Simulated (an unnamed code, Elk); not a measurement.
**K2S: functional and spin–orbit coupling in an all-electron code**

```yaml
crystal:
  lattice:
    - [0.00000, 3.69550, 3.69550]
    - [3.69550, 0.00000, 3.69550]
    - [3.69550, 3.69550, 0.00000]
  atoms:
    - { symbol: K, position: [0.25000, 0.25000, 0.25000] }
    - { symbol: K, position: [0.75000, 0.75000, 0.75000] }
    - { symbol: S, position: [0.00000, 0.00000, 0.00000] }
```

Atom numbers follow the list: K1, K2, S3.

The conventional cell has a = 7.391 Å, b = 7.391 Å, c = 7.391 Å, α = 90.00°, β = 90.00°, γ = 90.00°. Around K (atom 1) lie 4 S at 3.20 Å. Around S (atom 3) lie 8 K at 3.20 Å.

The cell is COD entry 1011375, as deposited and not checked against the literature; nothing was relaxed.

The calculation used Elk 11.2.3 with local patches, DFT, PBE, all-electron APW+lo, Dirac cores, scalar-relativistic bands.

The runs use a Γ-centred 7×7×7 k mesh, Fermi–Dirac smearing of 0.0272 eV, R·Kmax = 8 on the mean sphere radius, lmax = 10, no spin polarisation; local orbitals for empty d or f shells were added to the species files; the unnamed code's LAPW agrees with Elk's plain run of this crystal within 0.15 eV in the gap (where the two part, Elk's levels and gaps are left out).

Sphere radii are held at K 2.40, S 2.20 bohr in all runs.

```json
{"run": "base (PBE)", "gap on the k mesh (eV)": "2.41", "sphere charge K1 (e)": "17.609", "sphere charge S3 (e)": "14.492"}
{"run": "spin-orbit coupling on", "gap on the k mesh (eV)": "2.39", "sphere charge K1 (e)": "17.609", "sphere charge S3 (e)": "14.492"}
{"run": "TB-mBJ exchange potential", "gap on the k mesh (eV)": "?", "sphere charge K1 (e)": "17.672", "sphere charge S3 (e)": "?"}
```

Task: Fill in "sphere charge S3 (e)" for the row "TB-mBJ exchange potential".

Result: 14.654.

Task: Give the missing entry: row "TB-mBJ exchange potential", column "gap on the k mesh (eV)".

Result: 4.97.

TB-mBJ is a potential without an energy functional, made for band gaps.

Wall-clock times with 3 atoms in the input: unnamed code, 19 s on one thread of Arm Neoverse V2. The hosts were shared with other jobs. The unnamed code was a development build.
